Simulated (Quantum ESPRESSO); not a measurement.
# MnBr2 (P-3m1) in Quantum ESPRESSO: notebook

The runs below take MnBr2 through single point, equation of state, with LDA.

Program: Quantum ESPRESSO 7.5. These are calculated values, not measurements. Logs are shortened: lines on timing, memory, paths and dates and some standing lists are left out, and cuts for length are marked.

### Step 1. Starting point

It takes space group P-3m1 (No. 164, trigonal). The conventional cell has a = 3.820 Å, b = 3.820 Å, c = 6.190 Å, α = 90.00°, β = 90.00°, γ = 120.00°. Around Br (site symmetry 3m) lie 3 Mn at 2.69 Å. Around Mn (site symmetry -3m) lie 6 Br at 2.69 Å.

### Step 2. Single point, LDA, collinear spin, ferromagnetic start, 24.51 Å³/atom

Input file pw.in:

```
&CONTROL
  calculation = 'scf'
  prefix = 'pwscf'
  outdir = './tmp'
  pseudo_dir = './pseudo'
  tstress = .true.
  disk_io = 'nowf'
/
&SYSTEM
  ibrav = 0
  nat = 3
  ntyp = 2
  ecutwfc = 45
  ecutrho = 360
  nbnd = 25
  occupations = 'smearing'
  smearing = 'fd'
  degauss = 0.00367493
  nspin = 2
  starting_magnetization(1) = 0
  starting_magnetization(2) = 0.2667
/
&ELECTRONS
  conv_thr = 6d-10
  electron_maxstep = 120
  mixing_beta = 0.3
/
ATOMIC_SPECIES
Br    79.9040 br_lda_v1.4.uspp.F.UPF
Mn    54.9380 mn_lda_v1.5.uspp.F.UPF
CELL_PARAMETERS angstrom
   3.7420189353    0.0000000000    0.0000000000
  -1.8710094676    3.2406834594    0.0000000000
   0.0000000000    0.0000000000    6.0636380129
ATOMIC_POSITIONS crystal
Br     0.6666666667    0.3333333333    0.7500000000
Br     0.3333333333    0.6666666667    0.2500000000
Mn     0.0000000000    0.0000000000    0.0000000000
K_POINTS automatic
8 8 5 0 0 0
```

Potentials or basis: GBRV 1.5 LDA.

Launch:

```
OMP_NUM_THREADS=1 mpirun -n 2 pw.x -nk 2 -in pw.in > pw.out
```

pw.out:

```text
This program is part of the open-source Quantum ESPRESSO suite
     for quantum simulation of materials; please cite
         "P. Giannozzi et al., J. Phys.:Condens. Matter 21 395502 (2009);
         "P. Giannozzi et al., J. Phys.:Condens. Matter 29 465901 (2017);
         "P. Giannozzi et al., J. Chem. Phys. 152 154105 (2020);
     in publications or presentations arising from this work. More details at

     Message from routine setup:
     using ibrav=0 with symmetry is DISCOURAGED, use correct ibrav instead

     K-points division:     npool     =       2
     Subspace diagonalization in iterative solution of the eigenvalue problem:
     a serial algorithm will be used

     G-vector sticks info
     --------------------
     sticks:   dense  smooth     PW     G-vecs:    dense   smooth      PW
     Sum        1237     613    187                57321    20149    3297

     Using Slab Decomposition

     bravais-lattice index     =            0
     lattice parameter (alat)  =       7.0714  a.u.
     unit-cell volume          =     496.2179 (a.u.)^3
     number of atoms/cell      =            3
     number of atomic types    =            2
     number of electrons       =        29.00
     number of Kohn-Sham states=           25
     kinetic-energy cutoff     =      45.0000  Ry
     charge density cutoff     =     360.0000  Ry
     scf convergence threshold =      6.0E-10
     mixing beta               =       0.3000
     number of iterations used =            8  plain     mixing
     Exchange-correlation=  SLA  PZ   NOGX NOGC
                           (   1   1   0   0   0   0   0)

     celldm(1)=   7.071391  celldm(2)=   0.000000  celldm(3)=   0.000000
     celldm(4)=   0.000000  celldm(5)=   0.000000  celldm(6)=   0.000000

     crystal axes: (cart. coord. in units of alat)
               a(1) = (   1.000000   0.000000   0.000000 )
               a(2) = (  -0.500000   0.866025   0.000000 )
               a(3) = (   0.000000   0.000000   1.620419 )

     reciprocal axes: (cart. coord. in units 2 pi/alat)
               b(1) = (  1.000000  0.577350 -0.000000 )
               b(2) = (  0.000000  1.154701  0.000000 )
               b(3) = (  0.000000 -0.000000  0.617124 )

     PseudoPot. # 1 for Br read from file:
     br_lda_v1.4.uspp.F.UPF
     Pseudo is Ultrasoft + core correction, Zval =  7.0
     Generated by new atomic code, or converted to UPF format
     Using radial grid of  879 points,  6 beta functions with:
                l(1) =   0
                l(2) =   0
                l(3) =   1
                l(4) =   1
                l(5) =   2
                l(6) =   2
     Q(r) pseudized with  8 coefficients,  rinner =    1.100   1.100   1.100
                                                       1.100   1.100

     PseudoPot. # 2 for Mn read from file:
     mn_lda_v1.5.uspp.F.UPF
     Pseudo is Ultrasoft + core correction, Zval = 15.0
     Generated by new atomic code, or converted to UPF format
     Using radial grid of  859 points,  6 beta functions with:
                l(1) =   0
                l(2) =   0
                l(3) =   1
                l(4) =   1
                l(5) =   2
                l(6) =   2
     Q(r) pseudized with  8 coefficients,  rinner =    0.950   0.950   0.950
                                                       0.950   0.950

     atomic species   valence    mass     pseudopotential
     Br                7.00    79.90400     Br( 1.00)
     Mn               15.00    54.93800     Mn( 1.00)

     Starting magnetic structure
     atomic species   magnetization
     Br              0.000
     Mn              0.267

     12 Sym. Ops., with inversion, found

   Cartesian axes

     site n.     atom                  positions (alat units)
         1        Br     tau(   1) = (   0.5000000   0.2886751   1.2153141  )
         2        Br     tau(   2) = (  -0.0000000   0.5773503   0.4051047  )
         3        Mn     tau(   3) = (   0.0000000   0.0000000   0.0000000  )

     number of k points=    40  Fermi-Dirac smearing, width (Ry)=  0.0037
                       cart. coord. in units 2pi/alat
        k(    1) = (   0.0000000   0.0000000   0.0000000), wk =   0.0031250
        k(    2) = (   0.0000000   0.0000000   0.1234249), wk =   0.0062500
        k(    3) = (   0.0000000   0.0000000   0.2468498), wk =   0.0062500
        k(    4) = (   0.0000000   0.1443376   0.0000000), wk =   0.0187500
        k(    5) = (   0.0000000   0.1443376   0.1234249), wk =   0.0187500
        k(    6) = (   0.0000000   0.1443376   0.2468498), wk =   0.0187500
[... 32 lines left out ...]
        k(   39) = (  -0.1250000   0.5051815  -0.1234249), wk =   0.0375000
        k(   40) = (  -0.1250000   0.5051815  -0.2468498), wk =   0.0375000

     Dense  grid:    57321 G-vectors     FFT dimensions: (  45,  45,  72)

     Smooth grid:    20149 G-vectors     FFT dimensions: (  32,  32,  50)

     Check: negative core charge=   -0.000005
[... 71 lines left out ...]

     Magnetic moment per site  (integrated on atomic sphere of radius R)
     atom   1 (R=0.291)  charge=  5.1027  magn=  0.1329
     atom   2 (R=0.291)  charge=  5.1027  magn=  0.1329
     atom   3 (R=0.291)  charge= 13.2800  magn=  4.3280

     End of self-consistent calculation

 ------ SPIN UP ------------

          k = 0.0000 0.0000 0.0000 (  2539 PWs)   bands (ev):

   -74.6193 -43.7236 -43.7236 -43.7181  -9.9373  -9.1182   0.1198   1.9660
     1.9660   3.5192   3.5192   3.7942   4.1932   4.1932   4.3411   5.7606
     5.7606   8.5186  10.1686  13.5640  13.5640  15.6414  16.2047  16.4674
    16.4674

          k = 0.0000 0.0000 0.1234 (  2515 PWs)   bands (ev):

   -74.6193 -43.7236 -43.7236 -43.7180  -9.8803  -9.1946   0.3561   1.9779
     1.9779   3.5181   3.5181   3.5606   4.0487   4.1411   4.1411   5.8165
     5.8165   9.0598  10.2408  13.4804  13.4804  15.2559  15.5820  16.0593
    16.0593

          k = 0.0000 0.0000 0.2468 (  2538 PWs)   bands (ev):

   -74.6193 -43.7236 -43.7236 -43.7181  -9.7472  -9.3588   0.9008   1.9977
     1.9977   2.7512   3.5163   3.5163   3.9535   4.0615   4.0615   5.9020
     5.9020   9.9583  10.3202  13.3563  13.3563  14.6053  14.8042  15.6374
    15.6374

          k = 0.0000 0.1443 0.0000 (  2553 PWs)   bands (ev):

   -74.6193 -43.7244 -43.7238 -43.7180  -9.8465  -9.0877   0.2782   1.8257
     1.9973   3.0001   3.3215   3.6401   4.0901   4.2010   4.2372   5.5635
     5.7317   9.2762  10.8988  12.8212  13.8713  15.0766  15.2807  16.1592
    16.4680

          k = 0.0000 0.1443 0.1234 (  2538 PWs)   bands (ev):
[... 230 lines left out ...]
          k =-0.1250 0.3608-0.2468 (  2526 PWs)   bands (ev):

   -74.6191 -43.7273 -43.7249 -43.7175  -9.2876  -9.1213   0.7976   0.9410
     2.0262   2.2321   2.5245   2.9827   3.6920   4.0625   4.1163   5.3585
     5.5554  10.5624  11.3105  13.2105  13.2384  13.7133  14.9587  15.6749
    16.7239

          k =-0.1250 0.5052-0.1234 (  2519 PWs)   bands (ev):

   -74.6190 -43.7285 -43.7254 -43.7173  -9.1456  -9.0079   0.3817   1.1112
     1.9553   2.1216   2.2964   2.5345   3.7546   3.8526   4.0228   5.4454
     5.6578  10.0941  11.4401  12.7494  13.2692  13.5573  15.4763  16.4405
    18.2876

          k =-0.1250 0.5052-0.2468 (  2525 PWs)   bands (ev):

   -74.6190 -43.7285 -43.7254 -43.7173  -9.0938  -9.0580   0.3274   0.8685
     1.9439   2.1168   2.4676   2.8336   3.7377   3.8584   3.9906   5.4483
     5.7384  10.0602  11.0013  12.8090  13.1853  13.8271  15.4480  16.7162
    16.9863

 ------ SPIN DOWN ----------

          k = 0.0000 0.0000 0.0000 (  2539 PWs)   bands (ev):

   -69.8823 -39.1366 -39.1366 -39.1260  -9.7477  -8.9574   0.5628   3.2070
     3.2070   4.3832   4.3832   4.5157   7.1877   7.1877   7.3137   8.3938
     8.3938   9.0926  10.5920  14.2420  14.2420  16.4619  16.6696  17.2546
    17.2546

          k = 0.0000 0.0000 0.1234 (  2515 PWs)   bands (ev):

   -69.8823 -39.1366 -39.1366 -39.1259  -9.6908  -9.0327   0.8152   3.2355
     3.2355   3.9656   4.3338   4.3338   7.1834   7.1834   7.3301   8.4433
     8.4433   9.6467  10.6938  14.1724  14.1724  15.8112  16.0894  16.7637
    16.7637

          k = 0.0000 0.0000 0.2468 (  2538 PWs)   bands (ev):

   -69.8823 -39.1366 -39.1366 -39.1259  -9.5551  -9.1978   1.4418   2.9697
     3.2869   3.2869   4.2494   4.2494   7.1764   7.1764   7.3377   8.5243
     8.5243  10.5538  10.8960  14.0593  14.0593  14.8145  15.3894  16.3097
    16.3097

          k = 0.0000 0.1443 0.0000 (  2553 PWs)   bands (ev):

   -69.8822 -39.1378 -39.1369 -39.1258  -9.6596  -8.9260   0.7164   2.8708
     3.1803   3.6248   4.1895   4.4061   7.1498   7.3301   7.4349   8.3028
     8.3834   9.8402  11.3716  13.5910  14.6006  15.5398  15.9379  16.7972
    17.1079

          k = 0.0000 0.1443 0.1234 (  2538 PWs)   bands (ev):
[... 230 lines left out ...]
          k =-0.1250 0.3608-0.2468 (  2526 PWs)   bands (ev):

   -69.8820 -39.1420 -39.1385 -39.1250  -9.1137  -8.9555   1.2526   1.4045
     2.9029   2.9973   3.1998   3.4986   7.1256   7.4896   7.7764   8.3152
     8.4511  11.4641  11.8204  13.7815  13.9203  14.3086  15.2761  16.1757
    17.2916

          k =-0.1250 0.5052-0.1234 (  2519 PWs)   bands (ev):

   -69.8819 -39.1438 -39.1392 -39.1247  -8.9813  -8.8379   0.8543   1.4372
     2.5638   2.8337   3.0092   3.2305   7.0357   7.6671   7.7690   8.4033
     8.6893  10.8994  12.0560  13.4059  13.7779  14.2099  15.8633  16.7217
    18.8505

          k =-0.1250 0.5052-0.2468 (  2525 PWs)   bands (ev):

   -69.8819 -39.1438 -39.1392 -39.1247  -8.9294  -8.8885   0.8008   1.1718
     2.7029   2.8444   3.2687   3.3306   7.0100   7.6710   7.7663   8.3904
     8.7452  10.8507  11.4807  13.2980  14.0088  14.4484  15.8200  17.1073
    17.4777

     the Fermi energy is     6.3202 ev

!    total energy              =    -304.42976110 Ry
     estimated scf accuracy    <          2.8E-10 Ry
     smearing contrib. (-TS)   =      -0.00000078 Ry
     internal energy E=F+TS    =    -304.42976031 Ry

     The total energy is F=E-TS. E is the sum of the following terms:
     one-electron contribution =    -191.94877475 Ry
     hartree contribution      =     105.39463558 Ry
     xc contribution           =     -78.09352850 Ry
     ewald contribution        =    -139.78209265 Ry

     total magnetization       =     5.00 Bohr mag/cell
     absolute magnetization    =     5.00 Bohr mag/cell

     convergence has been achieved in  11 iterations

     Computing stress (Cartesian axis) and pressure

     negative rho (up, down):  0.000E+00 2.614E-04
          total   stress  (Ry/bohr**3)                   (kbar)     P=       -9.07
  -0.00005318   0.00000000  -0.00000000           -7.82        0.00       -0.00
   0.00000000  -0.00005318  -0.00000000            0.00       -7.82       -0.00
   0.00000000   0.00000000  -0.00007852            0.00        0.00      -11.55

=------------------------------------------------------------------------------=
   JOB DONE.
=------------------------------------------------------------------------------=
```

Wall time 38 s (2 MPI ranks of Intel Xeon Platinum 8488C (Sapphire Rapids), shared host); peak memory 0.42 GiB.

Results:

```yaml
Free_energy: -4141.9779 eV
Pressure: -0.9 GPa
Band_gap_on_the_k_mesh: 0.86 eV, indirect (least direct gap 0.93 eV)
Net_moment: 5.00 μB per cell
Absolute_moment: 5.00 μB per cell
Site_moments: Br +0.13; Mn +4.33 μB
Valence_electrons_inside_the_program's_atomic_spheres: Br 5.10; Mn 13.28
```

Caveat: an odd mesh through Γ misses points on the zone boundary, where band edges often lie.

### Step 3. Single point, LDA, collinear spin, ferromagnetic start, 25.03 Å³/atom

pw.in, as its differences from that of step 2:

```diff
@@ -31,5 +31,5 @@
 CELL_PARAMETERS angstrom
-   3.7420189353    0.0000000000    0.0000000000
-  -1.8710094676    3.2406834594    0.0000000000
-   0.0000000000    0.0000000000    6.0636380129
+   3.7683720496    0.0000000000    0.0000000000
+  -1.8841860248    3.2635059259    0.0000000000
+   0.0000000000    0.0000000000    6.1063410960
 ATOMIC_POSITIONS crystal
```

Potentials or basis: GBRV 1.5 LDA.

Launch:

```
OMP_NUM_THREADS=1 mpirun -n 2 pw.x -nk 2 -in pw.in > pw.out
```

Wall time 38 s (2 MPI ranks of Intel Xeon Platinum 8488C (Sapphire Rapids), shared host); peak memory 0.42 GiB.

It converged, with:

```
Free energy                                           : -4141.9650 eV
Pressure                                              : -1.9 GPa
Band gap on the k mesh                                : 0.95 eV, indirect (least direct gap 1.02 eV)
Net moment                                            : 5.00 μB per cell
Absolute moment                                       : 5.00 μB per cell
Site moments                                          : Br +0.13; Mn +4.35 μB
Valence electrons inside the program's atomic spheres : Br 5.14; Mn 13.29
```

Caveat: an odd mesh through Γ misses points on the zone boundary, where band edges often lie.

### Step 4. Single point, LDA, collinear spin, ferromagnetic start, 25.55 Å³/atom

pw.in, as its differences from that of step 3:

```diff
@@ -31,5 +31,5 @@
 CELL_PARAMETERS angstrom
-   3.7683720496    0.0000000000    0.0000000000
-  -1.8841860248    3.2635059259    0.0000000000
-   0.0000000000    0.0000000000    6.1063410960
+   3.7943616436    0.0000000000    0.0000000000
+  -1.8971808218    3.2860135746    0.0000000000
+   0.0000000000    0.0000000000    6.1484551241
 ATOMIC_POSITIONS crystal
```

Launch:

```
OMP_NUM_THREADS=1 mpirun -n 2 pw.x -nk 2 -in pw.in > pw.out
```

Run time: 38 s. Hardware: 2 MPI ranks of Intel Xeon Platinum 8488C (Sapphire Rapids), shared host; peak memory 0.44 GiB.

It converged, with:

```yaml
Free_energy: -4141.9429 eV
Pressure: -2.8 GPa
Band_gap_on_the_k_mesh: 1.03 eV, indirect (least direct gap 1.10 eV)
Net_moment: 5.00 μB per cell
Absolute_moment: 5.00 μB per cell
Site_moments: Br +0.13; Mn +4.37 μB
Valence_electrons_inside_the_program's_atomic_spheres: Br 5.18; Mn 13.30
```

Caveat: an odd mesh through Γ misses points on the zone boundary, where band edges often lie.

### Step 5. Single point, LDA, collinear spin, ferromagnetic start, 26.08 Å³/atom

pw.in, as its differences from that of step 4:

```diff
@@ -31,5 +31,5 @@
 CELL_PARAMETERS angstrom
-   3.7943616436    0.0000000000    0.0000000000
-  -1.8971808218    3.2860135746    0.0000000000
-   0.0000000000    0.0000000000    6.1484551241
+   3.8200000000    0.0000000000    0.0000000000
+  -1.9100000000    3.3082170425    0.0000000000
+   0.0000000000    0.0000000000    6.1900000000
 ATOMIC_POSITIONS crystal
```

Launch:

```
OMP_NUM_THREADS=1 mpirun -n 2 pw.x -nk 2 -in pw.in > pw.out
```

Wall time 38 s (2 MPI ranks of Intel Xeon Platinum 8488C (Sapphire Rapids), shared host); peak memory 0.44 GiB.

The run converged. Its results:

| Item | Value |
| --- | --- |
| Free energy | -4141.9125 eV |
| Pressure | -3.6 GPa |
| Band gap on the k mesh | 1.11 eV, indirect (least direct gap 1.17 eV) |
| Net moment | 5.00 μB per cell |
| Absolute moment | 5.00 μB per cell |
| Site moments | Br +0.12; Mn +4.38 μB |
| Valence electrons inside the program's atomic spheres | Br 5.22; Mn 13.31 |

Caveat: an odd mesh through Γ misses points on the zone boundary, where band edges often lie.

### Step 6. Single point, LDA, collinear spin, ferromagnetic start, 26.60 Å³/atom

pw.in, as its differences from that of step 5:

```diff
@@ -31,5 +31,5 @@
 CELL_PARAMETERS angstrom
-   3.8200000000    0.0000000000    0.0000000000
-  -1.9100000000    3.3082170425    0.0000000000
-   0.0000000000    0.0000000000    6.1900000000
+   3.8452987505    0.0000000000    0.0000000000
+  -1.9226493753    3.3301264031    0.0000000000
+   0.0000000000    0.0000000000    6.2309945722
 ATOMIC_POSITIONS crystal
```

Potentials or basis: GBRV 1.5 LDA.

Launch:

```
OMP_NUM_THREADS=1 mpirun -n 2 pw.x -nk 2 -in pw.in > pw.out
```

Wall time 42 s (2 MPI ranks of Intel Xeon Platinum 8488C (Sapphire Rapids), shared host); peak memory 0.44 GiB.

Results (log left out):

```yaml
Free_energy: -4141.8747 eV
Pressure: -4.3 GPa
Band_gap_on_the_k_mesh: 1.18 eV, indirect (least direct gap 1.24 eV)
Net_moment: 5.00 μB per cell
Absolute_moment: 5.00 μB per cell
Site_moments: Br +0.12; Mn +4.40 μB
Valence_electrons_inside_the_program's_atomic_spheres: Br 5.26; Mn 13.32
```

Caveat: an odd mesh through Γ misses points on the zone boundary, where band edges often lie.

### Step 7. Single point, LDA, collinear spin, ferromagnetic start, 27.12 Å³/atom

pw.in, as its differences from that of step 6:

```diff
@@ -31,5 +31,5 @@
 CELL_PARAMETERS angstrom
-   3.8452987505    0.0000000000    0.0000000000
-  -1.9226493753    3.3301264031    0.0000000000
-   0.0000000000    0.0000000000    6.2309945722
+   3.8702689226    0.0000000000    0.0000000000
+  -1.9351344613    3.3517512065    0.0000000000
+   0.0000000000    0.0000000000    6.2714567096
 ATOMIC_POSITIONS crystal
```

Launch:

```
OMP_NUM_THREADS=1 mpirun -n 2 pw.x -nk 2 -in pw.in > pw.out
```

Run time: 42 s. Hardware: 2 MPI ranks of Intel Xeon Platinum 8488C (Sapphire Rapids), shared host; peak memory 0.46 GiB.

Results (log left out):

```yaml
Free_energy: -4141.8306 eV
Pressure: -4.9 GPa
Band_gap_on_the_k_mesh: 1.24 eV, indirect (least direct gap 1.31 eV)
Net_moment: 5.00 μB per cell
Absolute_moment: 5.00 μB per cell
Site_moments: Br +0.12; Mn +4.42 μB
Valence_electrons_inside_the_program's_atomic_spheres: Br 5.29; Mn 13.32
```

Caveat: an odd mesh through Γ misses points on the zone boundary, where band edges often lie.

### Step 8. Single point, LDA, collinear spin, ferromagnetic start, 27.64 Å³/atom

pw.in, as its differences from that of step 7:

```diff
@@ -31,5 +31,5 @@
 CELL_PARAMETERS angstrom
-   3.8702689226    0.0000000000    0.0000000000
-  -1.9351344613    3.3517512065    0.0000000000
-   0.0000000000    0.0000000000    6.2714567096
+   3.8949209817    0.0000000000    0.0000000000
+  -1.9474604908    3.3731005159    0.0000000000
+   0.0000000000    0.0000000000    6.3114033708
 ATOMIC_POSITIONS crystal
```

Launch:

```
OMP_NUM_THREADS=1 mpirun -n 2 pw.x -nk 2 -in pw.in > pw.out
```

Run time: 41 s. Hardware: 2 MPI ranks of Intel Xeon Platinum 8488C (Sapphire Rapids), shared host; peak memory 0.46 GiB.

Results (log left out):

| Quantity | Value |
| --- | --- |
| Free energy | -4141.7807 eV |
| Pressure | -5.5 GPa |
| Band gap on the k mesh | 1.31 eV, indirect (least direct gap 1.37 eV) |
| Net moment | 5.00 μB per cell |
| Absolute moment | 5.00 μB per cell |
| Site moments | Br +0.11; Mn +4.43 μB |
| Valence electrons inside the program's atomic spheres | Br 5.33; Mn 13.33 |

Caveat: an odd mesh through Γ misses points on the zone boundary, where band edges often lie.

### Step 9. Equation of state, LDA, collinear spin, ferromagnetic start

Potentials or basis: GBRV 1.5 LDA.

This step only gathers the single runs of the series.

Results:

```yaml
Equilibrium_volume: "24.14 Å³/atom (rough: see the caveat)"
Bulk_modulus_at_fixed_shape_and_positions: 54 GPa (rough)
```

Energy against volume, from the lowest point:
| volume (Å³/atom) | energy (meV/atom) |
| --- | --- |
| 24.511 | 0.00 |
| 25.032 | 4.29 |
| 25.554 | 11.66 |
| 26.075 | 21.80 |
| 26.597 | 34.39 |
| 27.118 | 49.10 |
| 27.640 | 65.73 |

Caveat: the minimum lies near or beyond the end of the volumes run; the cell was scaled at fixed shape and fractional positions, which overstates the stiffness of a crystal with free parameters, most of all of layers and chains.
